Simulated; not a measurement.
Strain response of ZrPt

Theory: DFT PBE, scalar-relativistic, plane waves, PAW. Run with 420 eV cutoff, 12×12×12 k-mesh, Gaussian smearing of 0.10 eV, no spin polarisation.

Reference structure (relaxed):

```yaml
crystal:
  lattice:
    - [3.35478, 0.00000, 0.00000]
    - [0.00000, 3.35478, 0.00000]
    - [0.00000, 0.00000, 3.35478]
  atoms:
    - { symbol: Zr, position: [0.50000, 0.50000, 0.50000] }
    - { symbol: Pt, position: [0.00000, 0.00000, 0.00000] }
```

Deformation: biaxial strain in the a-b plane, with the length and tilt of c and the atoms relaxed, all within the symmetry that the strain leaves. Energies are extrapolated to zero smearing. Stress is positive in compression, on the Cartesian axes of the cell above. The crystal is soft along this strain: near the reference the energy changes by no more than the mesh and smearing resolve.

Spin–orbit coupling is left out, which can shift energies with elements as heavy as these.

```csv
strain (%),ΔE (meV/atom),a (Å),b (Å),c (Å),σxx (GPa),σyy (GPa),σzz (GPa)
-3.0,-0.4,3.254,3.254,3.542,1.17,1.17,0.01
-2.0,-2.2,3.288,3.288,3.485,0.33,0.33,0.01
-1.0,-1.5,3.321,3.321,3.427,-0.45,-0.45,0.03
+0.0,0.0,3.355,3.355,3.355,-0.03,-0.03,-0.03
+1.0,-0.8,3.388,3.388,3.288,-0.03,-0.03,0.00
+2.0,-0.2,3.422,3.422,3.231,-0.74,-0.74,0.03
+3.0,2.0,3.455,3.455,3.163,-0.64,-0.64,0.00
```

Wall time of the runs with 2 atoms in the input, where recorded: PBE single point, 2.5 s; PBE cell relaxation (6 runs), 15 to 19 s each. They ran on one thread (processor not recorded). Each time covers all that its run computed. The program was a development build.
